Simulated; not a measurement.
## PdPt under changes of volume

One of the cells (15.117 Å³/atom); the others are scaled copies at fixed shape and fractional positions:

```
Pt Pd
1.0
     1.38340    0.79871    4.56037
    -1.38340    0.79871    4.56037
     0.00000   -1.59741    4.56037
Pt Pd
1 1
Direct
  0.50000 0.50000 0.50000
  0.00000 0.00000 0.00000
```

The cell comes from a database or a generator and needn't be the stable form of this composition.

* Program: an electronic-structure code
* Functional: LDA
* Potentials or basis: built-in PAW
* Cutoff: 420 eV (not typed: the program's choice for these potentials)
* k mesh: 11 × 11 × 11
* Occupations: fermi-dirac, width 0.05 eV
* Spin: no spin polarisation

```tsv
volume (Å³/atom)	energy over the lowest point (meV/atom)	pressure (GPa)
14.210	1.76	4.0
14.512	0.00	-1.8
14.814	8.48	-6.8
15.117	25.94	-11.3
15.419	51.19	-15.1
15.721	83.18	-18.4
16.024	?	?
```

Problem. What does the run at 16.024 Å³/atom give?

Solution. Energy over the lowest point 121.01 meV/atom; pressure -21.3 GPa.

Worked out: A Birch-Murnaghan fit of order 3 (a polynomial in V^(-2/3)) to the other rows has its minimum at 14.41 Å³/atom with B0 = V·E''(V) = 271 GPa and B' = 5.5 at fixed shape and positions, which overstates the stiffness. It gives 121.22 meV/atom at 16.024 Å³/atom, against the run's 121.01, and -dE/dV = -21.5 GPa, against -21.3.

Energies are extrapolated to zero smearing.

Caveats: the PAW data sets come from PBE, with cores solved anew for the run's functional, which leaves a small shift of forces and pressure.

Time and hardware: 7 timed runs behind this (LDA single point; inputs of 2 atoms) needed 3.6 to 5.8 s of wall time each (median 3.8 s), on one thread of Intel Xeon at 2.3 GHz. Launch command: `dft run input.yaml --threads 1 --pin off --max-ram 3584MiB --backend cpu --events-out ev --progress --plain --runs-dir out`. The hosts were shared, and the program was a development build.
